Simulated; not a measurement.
Runs of the program on FeO2. The structure is trigonal, space group R-3m (No. 166). The conventional cell has a = 2.992 Å, b = 2.992 Å, c = 14.763 Å, α = 90.00°, β = 90.00°, γ = 120.00°. Fe (site symmetry -3m) has 6 O at 1.98 Å as nearest neighbours. O (site symmetry 3m) has 3 Fe at 1.98 Å as nearest neighbours. The cell comes from a database or a generator and needn't be the stable form of this composition.

| task | level | cell | k mesh | smearing | atoms under strain | points for each segment of the path | gap on the mesh (eV) | pressure (GPa) | moment (μB) | relaxed volume (Å³/atom) | largest force (eV/Å) |
| --- | --- | --- | --- | --- | --- | --- | --- | --- | --- | --- | --- |
| relaxation of cell and atoms | PBEsol+D4 | relaxed | 10 × 10 × 10 | fermi-dirac 0.05 eV | - | - | none | 0.0 | 2.00 | (b) | - |
| elastic constants | PBE | as given | 7 × 7 × 7 | fermi-dirac 0.05 eV | relaxed | - | none | -10.0 | 2.00 | - | - |
| band structure | PBE | as given | 10 × 10 × 10 | fermi-dirac 0.05 eV | - | 14 | none | -19.3 | 2.00 | - | 1.29 |
| band structure | RPBE | as given | 10 × 10 × 10 | fermi-dirac 0.05 eV | - | 14 | none | -15.4 | 2.00 | - | 1.05 |
| relaxation of cell and atoms | PBE | relaxed | 10 × 10 × 10 | fermi-dirac 0.05 eV | - | - | none | 0.0 | 2.00 | 12.25 | - |
| relaxation of cell and atoms | PBE+D4 | relaxed | 10 × 10 × 10 | fermi-dirac 0.05 eV | - | - | none | 0.0 | 2.00 | (c) | - |
| band structure | revPBE | as given | 10 × 10 × 10 | fermi-dirac 0.05 eV | - | 14 | none | -16.3 | 2.00 | - | (a) |
| phonons | PBE | as given | 7 × 7 × 7 | fermi-dirac 0.05 eV | - | - | none | - | 2.00 | - | - |
| single point | PBE | as given | 10 × 10 × 10 | gaussian 0.011 eV | - | - | none | -19.3 | 2.00 | - | 1.29 |

Alike in all rows: potentials or basis built-in PAW; spin collinear, ferromagnetic start; cutoff (eV) 420.

Fill in the values left out.

(a) 1.12; (b) 9.94; (c) 10.28.

Caveats: a cell with one magnetic atom can't hold antiferromagnetic order, which such compounds often take; semilocal functionals often make such compounds metallic where correlation or magnetic order opens a gap, which also shifts bond lengths; so large a pressure means that the cell lies far from this level's equilibrium, or that cutoff or potentials fall short (some runs); forces of over 1 eV/Å show positions far from the minimum, so gaps and moduli don't describe the material at rest (some runs); the plane-wave basis is chosen anew once the cell has moved, so the energies of steps on either side of that aren't comparable (some runs); the PAW data sets come from PBE, with cores solved anew for the run's functional, which leaves a small shift of forces and pressure (some runs); the volume moved by over 15 % (some runs).

A gap of «none» marks a metal or a gap under the smearing width.

Time and hardware: 9 timed runs behind this took 25 s to 6.1 min of wall time each (median 2.2 min), on 2 threads of Intel Xeon at 2.5 GHz (Skylake/Cascade Lake). Of these: PBE band structure (3 atoms), 25 s; RPBE band structure (3 atoms), 28 s; PBE phonon run, 1.8 min; PBE+D4 cell relaxation (3 atoms), 2.8 min; PBEsol+D4 cell relaxation (3 atoms), 3.4 min; PBE cell relaxation (3 atoms), 6.1 min. Launch command: `dft run input.yaml --threads 2 --pin off --max-ram 5632MiB --backend cpu --events-out ev --progress --plain --runs-dir out`. Each time covers all that its run computed. The hosts were shared, so the times are rough. The program was a development build.
